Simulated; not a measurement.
The system is Ti2CN.

```xyz
4
Lattice="1.5136 0.8739 4.9555 -1.5136 0.8739 4.9555 0.0000 -1.7478 4.9555" Properties=species:S:1:pos:R:3 pbc="T T T"
Ti    0.0000    0.0000    3.7280
Ti    0.0000    0.0000   11.1385
N     0.0000    0.0000    7.4333
C     0.0000    0.0000    0.0000
```

The cell comes from a database or a generator and needn't be the stable form of this composition.

Base run:

```yaml
Program: an electronic-structure code
Functional: PBEsol
Potentials_or_basis: built-in PAW
Cutoff: "420 eV (not typed: the program's choice for these potentials)"
k_mesh: 10 × 10 × 10
Occupations: fermi-dirac, width 0.05 eV
Spin: no spin polarisation
Hubbard_terms: Ti d U = 1 eV
```

Its results: band gap on the k mesh none (metal or under the smearing width); pressure -5.4 GPa; largest force 0.074 eV/Å.

Question: The run is repeated on the same cell with these changes: hubbard terms from Ti d U = 1 eV to Ti d U = 6 eV. What comes out?

Answer: Band gap on the k mesh none (metal or under the smearing width); pressure 2.3 GPa; largest force 0.072 eV/Å.

Caveats: U without spin polarisation on a metal has little footing; the PAW data sets come from PBE, with cores solved anew for the run's functional, which leaves a small shift of forces and pressure; the density of states is complete only up to the lowest level of the last band computed.

Two timed runs behind this (inputs of 4 atoms) needed 11 s of wall time each, on 2 threads of Arm Neoverse V2. Launch command: `dft run input.yaml --threads 2 --pin off --max-ram 5632MiB --backend cpu --events-out ev --progress --plain --runs-dir out`. The hosts were shared, and the program was a development build.
